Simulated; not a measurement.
**What DFT gives for ZrRu₂**

```xyz
12
Lattice="5.1530 0.0000 0.0000 -2.5765 4.4626 0.0000 0.0000 0.0000 8.5288" Properties=species:S:1:pos:R:3 pbc="T T T"
Zr   -0.0003    2.9752    0.4947
Zr    2.5762    1.4874    4.7591
Zr   -0.0003    2.9752    3.7697
Zr    2.5765    1.4878    8.0341
Ru    2.5765    2.9721    2.1322
Ru   -1.2857    3.7174    6.3966
Ru    1.2908    0.7453    2.1322
Ru    0.0000    1.4905    6.3966
Ru    3.8622    0.7453    2.1322
Ru    1.2857    3.7174    6.3966
Ru    0.0000    0.0000    0.0000
Ru    0.0000    0.0000    4.2644
```

Single point with PBEsol, spin-orbit coupling. Cutoff 420 eV, PAW datasets, 7×7×4 Γ-centred k mesh, fermi-dirac filling (width 0.1 eV).

The state carries no moments; the state need not be the lowest.

(1) Which atom feels the largest force, and which way?

(2) What happens at the Fermi level?

(3) Is it stable against the elements?

(4) What does the stress say?

(5) Which element gives electrons and which takes them?

Origin: a database entry at a rescaled volume.

Answers

(1) The largest is on Ru5 (and as large on other atoms): 0.84 eV/Å, components (0.00, -0.84, 0.00). It makes 30° with the line to a nearest neighbour, Ru9 at 2.57 Å, pointing towards it.

(2) It is a metal, with about 13 states/eV a cell as the mean within 0.25 eV of the Fermi level, mostly Ru d (71 %) and Zr d (23 %).

(3) -0.34 eV an atom against the elements' usual phases (free molecules for gases, crystals otherwise, with no correction for O₂ or N₂), so it is bound against them; other compounds may still compete. Relaxing would lower it.

(4) The pressure is -3.7 GPa (compression positive), so with the atoms held at these fractions the cell would first shrink; the forces are large, so a full relaxation may end otherwise. The principal stresses -4.4, -3.3, -3.3 GPa differ, so its shape would change too.

(5) Bader charges in e: Zr +1.43, Ru -0.72. In the mean Zr gives up most and Ru takes most.

Timing: the run behind this (12 atoms in its input) took 3.9 min of wall time on 4 threads (processor not recorded). The program was a development build.
